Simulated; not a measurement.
Input, command and steps of a relaxation.

```yaml
crystal:
  lattice:
    - [2.906494252, 0.0, 0.0]
    - [-1.453247126, 2.5170978582, 0.0]
    - [0.0, 0.0, 2.8554791625]
  atoms:
    - { symbol: Ta, position: [0.3333333333, 0.6666666667, 0.5] }
    - { symbol: "N", position: [0.0, 0.0, 0.0] }
basis:
  ecutwfc: 500
kpoints:
  mp_grid: { grid: [18, 18, 14] }
hamiltonian:
  xc: r2scan
scf:
  occupations: { method: gaussian, width: 0.1 }
output:
  forces: true
  stress: true
  eigenvalues: true
relax:
  adjacent_minimum: "off"
  f_tol: 0.01
  max_steps: 30
  cell: { stress_tol: 0.1, fix: [volume] }
```

```bash
dft run input.yaml --threads 1 --pin off --max-ram 2560MiB --backend cpu --events-out ev --progress --plain --runs-dir out
```

Level of theory: DFT r2SCAN, scalar-relativistic, plane waves, PAW.

The volume is held at 0.97 times that of the relaxed cell.

Of 4 frames 3 are shown, positions in Å and forces in eV/Å; the SCF threshold varies from step to step. Steps run on the plane waves of an earlier cell, with a Pulay correction in the pressure. The basis is chosen afresh for the last frame, the zero of the energies, and at times for earlier ones too; energy and pressure step there, also at an unchanged geometry. The mark taken_back stands on steps that the optimiser undid.

```xyz
2
Lattice="2.9065 0.0000 0.0000 -1.4532 2.5171 0.0000 0.0000 0.0000 2.8555" Properties=species:S:1:pos:R:3:forces:R:3 pbc="T T T" step=1 free_energy_over_end_meV_per_atom=0.05 pressure_GPa=11.71
Ta    0.0000    1.6781    1.4277    0.0000    0.0000    0.0000
N     0.0000    0.0000    0.0000    0.0000    0.0000    0.0000
2
Lattice="2.9011 0.0000 0.0000 -1.4505 2.5124 0.0000 0.0000 0.0000 2.8662" Properties=species:S:1:pos:R:3:forces:R:3 pbc="T T T" step=2 free_energy_over_end_meV_per_atom=0.22 pressure_GPa=11.55 taken_back
Ta    0.0000    1.6749    1.4331    0.0000    0.0000    0.0000
N     0.0000    0.0000    0.0000    0.0000    0.0000    0.0000
2
Lattice="2.9047 0.0000 0.0000 -1.4524 2.5156 0.0000 0.0000 0.0000 2.8589" Properties=species:S:1:pos:R:3:forces:R:3 pbc="T T T" step=4 free_energy_over_end_meV_per_atom=0.00 pressure_GPa=11.65
Ta    0.0000    1.6770    1.4295    0.0000    0.0000    0.0000
N     0.0000    0.0000    0.0000    0.0000    0.0000    0.0000
```

It took 66 s on 1 thread of Intel(R) Xeon(R) Platinum 8259CL CPU @ 2.50GHz (Skylake/Cascade Lake) (shared host), peak memory 0.52 GiB.

Spin–orbit coupling is left out, which can shift energies with elements as heavy as these.